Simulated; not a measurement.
Input of a run:

File input:

```
crystal:
  lattice:
    - [0.0, 2.97239522, 2.97239522]
    - [2.97239522, 0.0, 2.97239522]
    - [2.97239522, 2.97239522, 0.0]
  atoms:
    - { symbol: Te, position: [0.5, 0.5, 0.5] }
    - { symbol: Mg, position: [0.0, 0.0, 0.0] }
hamiltonian:
  xc: r2scan50
  pseudopotentials: { kind: paw }
kpoints:
  mp_grid: { grid: [4, 4, 4] }
  band_path:
    path:
      - [[0.0, 0.0, 0.0], [0.5, 0.0, 0.5], [0.5, 0.25, 0.75], [0.375, 0.375, 0.75], [0.0, 0.0, 0.0], [0.5, 0.5, 0.5], [0.625, 0.25, 0.625], [0.5, 0.25, 0.75], [0.5, 0.5, 0.5], [0.375, 0.375, 0.75]]
      - [[0.625, 0.25, 0.625], [0.5, 0.0, 0.5]]
    npoints: 4
scf:
  occupations: { method: fermi_dirac, width: 0.05 }
  n_extra_bands: 6
output:
  forces: true
  stress: true
  eigenvalues: true
  fatbands: false
```

**Question.** Estimate the band gap on the k mesh.

**Answer.** 3.29 eV, indirect (least direct gap 5.50 eV).

**Question.** Estimate the pressure.

**Answer.** -0.8 GPa.

**Question.** Estimate the band gap along the path.

**Answer.** 3.28 eV, indirect (least direct gap 5.50 eV).

Levels at the corners of the path, in eV from the valence-band top:
```
point  band 10  band 11  band 12  band 13  band 14  band 15  band 16  band 17
    Γ   -13.88    -0.01    -0.01    -0.01     5.51     9.23     9.23     9.23
    X   -11.97    -5.02    -2.21    -2.21     3.28     5.93    14.19    14.19
    W   -11.93    -3.92    -3.92    -3.09     6.38     8.74     9.73     9.73
    K   -11.98    -4.46    -4.00    -1.76     4.67     8.42    10.81    12.41
    Γ   -13.88    -0.01    -0.01    -0.01     5.51     9.23     9.23     9.23
    L   -12.42    -5.88    -0.64    -0.64     6.22     7.64     7.64     9.89
    U   -11.98    -4.46    -4.00    -1.76     4.67     8.42    10.81    12.41
    W   -11.93    -3.92    -3.92    -3.09     6.38     8.74     9.73     9.73
    L   -12.42    -5.88    -0.64    -0.64     6.22     7.64     7.64     9.89
    K   -11.98    -4.46    -4.00    -1.76     4.67     8.42    10.81    12.41
    U   -11.98    -4.46    -4.00    -1.76     4.67     8.42    10.81    12.41
    X   -11.97    -5.02    -2.21    -2.21     3.28     5.93    14.19    14.19
```

Caveat: the k mesh is coarse (spacing up to 0.46 Å⁻¹), so the values aren't converged, least of all with exact exchange; spin-orbit coupling is left out, which moves the levels of the heavy elements; the PAW data sets come from PBE, with cores solved anew for the run's functional, which leaves a small shift of forces and pressure; the thresholds are loose for stress.

Run time: a run of the r2SCAN50 band structure behind this (2 atoms in its input) took 86 s of wall time on 2 threads of Arm Neoverse V2, with a peak memory of 0.84 GiB. Command: `dft run input.yaml --threads 2 --pin off --max-ram 5632MiB --backend cpu --events-out ev --progress --plain --runs-dir out`. The host was shared, and the program was a development build.
